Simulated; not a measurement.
Telling polymorphs of Li3SbS4 apart by ³³S

Computed with an electronic-structure code: DFT, PBE, plane waves and PAW, scalar-relativistic, 420 eV cutoff. Q(³³S) = -69.40 mb, I = 3/2. The cells come from the Materials Project (computed, not necessarily observed phases), with the atoms as given. Forces reach 0.3 eV/Å in them. Spin–orbit coupling is left out.

Q: Rank the structures by their largest ³³S |C_Q|, smallest first.
A.
Li3SbS4
```cif
data_Li3SbS4
_symmetry_space_group_name_H-M 'Cc'
_symmetry_Int_Tables_number 9
_cell_length_a 12.4254
_cell_length_b 8.0073
_cell_length_c 6.9195
_cell_angle_alpha 90.000
_cell_angle_beta 90.205
_cell_angle_gamma 90.000
loop_
_atom_site_label
_atom_site_type_symbol
_atom_site_symmetry_multiplicity
_atom_site_Wyckoff_symbol
_atom_site_fract_x
_atom_site_fract_y
_atom_site_fract_z
Li1 Li 4 a 0.2150 0.8744 0.3721
Li3 Li 4 a 0.4526 0.1169 0.3176
Li4 Li 4 a 0.7838 0.9006 0.1122
Sb Sb 4 a 0.5186 0.6551 0.2878
S9 S 4 a 0.8115 0.1744 0.9507
S10 S 4 a 0.1878 0.1579 0.5166
S11 S 4 a 0.6007 0.1757 0.5429
S12 S 4 a 0.4004 0.1602 0.9676
```
B.
Li3SbS4
Space group Pmn2_1 (No. 31); a = 7.9603, b = 6.8495, c = 6.4136 Å.

| site | Wyckoff | site symmetry | x | y | z |
| --- | --- | --- | --- | --- | --- |
| Li1 | 2a | m.. | 0.0000 | 0.1562 | 0.5035 |
| Li2 | 4b | 1 | 0.2451 | 0.3251 | 0.9965 |
| Sb | 2a | m.. | 0.0000 | 0.8264 | 0.9953 |
| S9 | 2a | m.. | 0.0000 | 0.1484 | 0.1192 |
| S10 | 2a | m.. | 0.0000 | 0.8202 | 0.6290 |
| S11 | 4b | 1 | 0.2414 | 0.6650 | 0.1156 |

A: B (34.5 MHz), A (48.0 MHz).

Time and hardware: of two timed runs behind this (inputs of 16 atoms), the shorter took 60 s of wall time and the longer 90 s, on one thread of Arm Neoverse V1 or Arm Neoverse V2. Launch command: `dft run input.yaml --threads 1 --pin off --max-ram 2560MiB --backend cpu --events-out ev --progress --plain --runs-dir out`. The hosts were shared with other jobs. The program was a development build.
